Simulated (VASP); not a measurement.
The system is CSO.

```
C S O
1.0
     2.98097    1.72106    1.91054
    -2.98097    1.72106    1.91054
     0.00000   -3.44212    1.91054
C S O
1 1 1
Direct
  0.79866 0.79866 0.79866
  0.53046 0.53046 0.53046
  0.00107 0.00107 0.00107
```

The cell comes from a database or a generator and needn't be the stable form of this composition.

The cell isn't the ideal one: a relaxed cell with its volume scaled by 0.96.

| Property | Result |
| --- | --- |
| Program | VASP 6.6.1 |
| Task | relaxation of shape and atoms at fixed volume |
| Functional | rev-vdW-DF2 |
| Potentials or basis | VASP PAW PBE potentials, release 64 (C, S, O) |
| Cutoff | 600 eV |
| k mesh | 9 × 9 × 7 |
| Occupations | gaussian, width 0.03 eV |
| Spin | no spin polarisation |

At the start: pressure 3.6 GPa; volume 19.60 Å³/atom.

Where does the relaxation end?

Over 13 steps the energy falls by 8.0 meV/atom; space group R3m (No. 160, to 0.05 Å).

The path:
```csv
step,energy change (eV),largest force (eV/Å),pressure (GPa)
1,0.0000,1.6736,3.60
2,0.7947,8.2045,-14.20
3,-0.0204,0.9477,0.22
4,-0.0210,0.7858,0.62
5,-0.0210,0.7481,0.71
6,0.0402,3.1710,-1.14
7,-0.0241,0.0249,0.30
8,-0.0241,0.0276,0.31
9,-0.0241,0.0323,0.32
10,-0.0240,0.1379,0.57
11,-0.0241,0.0110,0.36
12,-0.0241,0.0363,0.34
13,-0.0241,0.0038,0.35
```

Final structure:
```cif
data_structure
_symmetry_space_group_name_H-M 'P 1'
_symmetry_Int_Tables_number 1
_cell_length_a 3.9337
_cell_length_b 3.9337
_cell_length_c 3.9337
_cell_angle_alpha 98.184
_cell_angle_beta 98.184
_cell_angle_gamma 98.184
_cell_volume 58.81
loop_
_atom_site_label
_atom_site_type_symbol
_atom_site_fract_x
_atom_site_fract_y
_atom_site_fract_z
_atom_site_occupancy
C1 C 0.79881 0.79881 0.79881 1
S1 S 0.52850 0.52850 0.52850 1
O1 O 0.00289 0.00289 0.00289 1
```

Caveat: the standard files for N, O and F lose accuracy on very short bonds; the PAW data sets were made with another functional, which shifts forces and pressure a little.

Time and hardware: the rev-vdW-DF2 relaxation behind this (3 atoms in its input) took 6.8 min on one MPI rank of AMD EPYC 9R45 (Zen 5). Launch command: `mpirun -np 1 vasp_std > vasp.out`. The host was shared with other jobs.
